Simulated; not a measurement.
# Al2ZnSe4, single run

Launch command:

```bash
dft run input.yaml --threads 1 --pin off --max-ram 2560MiB --backend cpu --events-out ev --progress --plain --runs-dir out
```

input.yaml:

```yaml
crystal:
  lattice:
    - [0.0, 5.566367, 0.0]
    - [5.566367, 0.0, 0.0]
    - [2.783184, 2.783184, -5.512757]
  atoms:
    - { symbol: Zn, position: [0.0, 0.0, 0.0] }
    - { symbol: Al, position: [0.75, 0.25, 0.5] }
    - { symbol: Se, position: [0.38, 0.39, 0.74] }
    - { symbol: Se, position: [0.61, 0.12, 0.26] }
    - { symbol: Se, position: [0.88, 0.87, 0.74] }
    - { symbol: Se, position: [0.13, 0.62, 0.26] }
    - { symbol: Al, position: [0.5, 0.5, 0.0] }
  symmetry: { tolerance: 0.0003 }
kpoints:
  mp_grid: { grid: [4, 4, 4], shift: [0, 0, 0] }
magnetization:
  spin_polarized: false
scf:
  occupations: { method: fermi_dirac }
  convergence: { dr2_threshold: 1.0e-11 }
  eigensolver: { kind: davidson }
hamiltonian:
  pseudopotentials: { kind: paw }
  xc: pbe
basis:
  ecutwfc: 420
  ecutrho_ratio: 6
output:
  forces: true
  stress: true
  eigenvalues: true
```

Origin of the cell: a database entry, scaled a little.

The smearing width isn't typed, so it takes its default of 0.1 eV.

Output (shortened):

```
Pseudopotentials: kind: paw
Pseudopotential: Zn, paw, valence charge 12, recommended cutoff 420 eV (normal), Zn.paw
Pseudopotential: Al, paw, valence charge 3, recommended cutoff 420 eV (normal), Al.paw
Pseudopotential: Se, paw, valence charge 16, recommended cutoff 420 eV (normal), Se.paw
Functional definition: PBE
  exchange = pbe_x(kappa = kappa, mu = beta*pi^2/3)
  correlation = pbe_c(beta = beta)
Crystal: 7 atoms, lattice volume = 170.810 Å³
Basis set: ecut = 420 eV, 3363 PW (Γ), exchange–correlation on 96×96×120 points (8 copies of the dense FFT grid, shifted against one another)
Bands: 50, of which v1, the nominal top of the filled ones, is band 41 counted from 1 (40 counted from 0)
Symmetry: 4 space group operations
Space group: I-4 (ITA 82), of the structure as read, at distance tolerance 1.7e-3 Å
[… 7 lines left out …]
Initial density: superposition of atomic densities (neutral atoms: chi_scale 0, normalization atom), corrected by the library's trained network
Functional: x = pbe(κ = 0.804, μ = 0.219515), c = pbe(β = 0.066725)
SCF iter   1: F=—  HF=-26276.158556 eV  Δρ=6.48e-4  dr2=5.75e-4
SCF iter   2: F=—  HF=-26276.159379 eV  Δρ=3.82e-4  dr2=1.60e-4  defer=6
SCF iter   3: F=—  HF=-26276.159611 eV  Δρ=1.86e-4  dr2=4.00e-5  defer=1
SCF iter   4: F=—  HF=-26276.159611 eV  Δρ=4.76e-5  dr2=4.03e-6
SCF iter   5: F=—  HF=-26276.159616 eV  Δρ=1.82e-5  dr2=6.77e-7
SCF iter   6: F=—  HF=-26276.159622 eV  Δρ=5.39e-6  dr2=5.55e-8
SCF iter   7: F=—  HF=-26276.159623 eV  Δρ=2.11e-6  dr2=8.34e-9
SCF iter   8: F=—  HF=-26276.159623 eV  Δρ=5.99e-7  dr2=7.18e-10
SCF iter   9: F=—  HF=-26276.159623 eV  Δρ=1.54e-7  dr2=3.55e-11 (applied; sched 1.00e-12)
SCF iter  10: F=-26276.159623 eV  HF=-26276.159623 eV  Δρ=5.08e-8  dr2=3.66e-12
the search or the solves at the SCF's close seem to have found levels that the self-consistency loop had missed (the run counts 1). By its estimate they hold under 1e-12 electrons; where the […]
SCF 1 converged in 10 iterations: F = -26276.159623 eV  dr2 = 3.66e-12
SCF converged after 10 iterations
Free energy (F): -26276.159623 eV
Harris-Foulkes:  -26276.159623 eV  (|F-HF|=3.64e-12)
Internal energy: -26276.159618 eV  (E = F + TS)
E sigma→0 (E₀):  -26276.159620 eV
Entropy (-TS):   -0.000004 eV (-0.001 meV/atom)
Fermi energy:    6.756089 eV
--- Per-component energies (eV) ---
  E_band       = -1616.386610
  E_kinetic    = 653.363277
  E_local      = -12799.674326  (includes V_loc(G=0)·N_el)
  E_nonlocal   = -1749.842975
  E_hartree    = 6155.040163
  E_xc         = -634.351922
  E_vxc        = -503.656771  (∫ρ·V_xc dr)
  E_paw        = -10406.937016  (= ΣΔE_a)
  E_vpaw       = 473.344085  (= ΣTr[D̂ρ^β])
  E_aug_tail   = -0.000293  (compensation charges beyond the density's cutoff)
  E_ewald      = -7493.756527
  E_smearing   = -0.000004  (= −TS)
  Σ components = -26276.159623   (vs F -26276.159623, Δ=0.00e0)
--- Forces (eV/Å), atoms counted from 1 ---
  atom   1  Zn    -0.000000     0.000000     0.000000
  atom   2  Al    -0.000000     0.000000     0.000000
  atom   3  Se     0.118210    -0.127373     0.164238
  atom   4  Se    -0.127373    -0.118210    -0.164238
  atom   5  Se    -0.118210     0.127373     0.164238
  atom   6  Se     0.127373     0.118210    -0.164238
  atom   7  Al    -0.000000     0.000000     0.000000
  max |Σ_I F_I| component: 9.02e-17 eV/Å
--- Stress (GPa, compression-positive) ---
        1.715639      -0.000002       0.000000
        0.000002       1.715639       0.000000
        0.000000       0.000000       1.295924
  P = ⅓ Tr σ = 1.5757 GPa (15.757 kbar)
```

Time: 11 s on 1 thread of Intel(R) Xeon(R) 6975P-C (Granite Rapids) (shared host), peak memory 0.55 GiB, from the program's own first density.
